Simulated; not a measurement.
KNi2S2:

```xyz
5
Lattice="-1.8955 1.8955 6.4145 1.8955 -1.8955 6.4145 1.8955 1.8955 -6.4145" Properties=species:S:1:pos:R:3 pbc="T T T"
Ni    1.8955    0.0000    3.2073
Ni    0.0000    1.8955    3.2073
K     0.0000    0.0000    0.0000
S     0.0000    0.0000    8.2106
S     0.0000    0.0000    4.6184
```

Base run:

```yaml
Program: an electronic-structure code
Functional: PBEsol
Potentials_or_basis: built-in PAW
Cutoff: "420 eV (not typed: the program's choice for these potentials)"
k_mesh: 10 × 10 × 10
Occupations: fermi-dirac, width 0.05 eV
Spin: no spin polarisation
```

Its results: band gap on the k mesh none (metal or under the smearing width); pressure -8.8 GPa; largest force 2.027 eV/Å.

The run is repeated on the same cell with these changes: spin from no spin polarisation to collinear spin, random start. What comes out?

Band gap on the k mesh none (metal or under the smearing width); pressure -7.4 GPa; net moment 2.43 μB per cell; site moments Ni +0.94; K +0.01; S +0.19 μB; largest force 1.563 eV/Å.

Caveats: the PAW data sets come from PBE, with cores solved anew for the run's functional, which leaves a small shift of forces and pressure; forces of over 1 eV/Å show positions far from the minimum, so gaps and moduli don't describe the material at rest.

Run times: of two timed runs behind this (PBEsol single point; inputs of 5 atoms), the shorter needed 16 s of wall time and the longer 1.8 min, on one thread of Intel Xeon at 2.3 GHz. Launch command: `dft run input.yaml --threads 1 --pin off --max-ram 3584MiB --backend cpu --events-out ev --progress --plain --runs-dir out`. The hosts were shared, so the times are rough. The program was a development build.
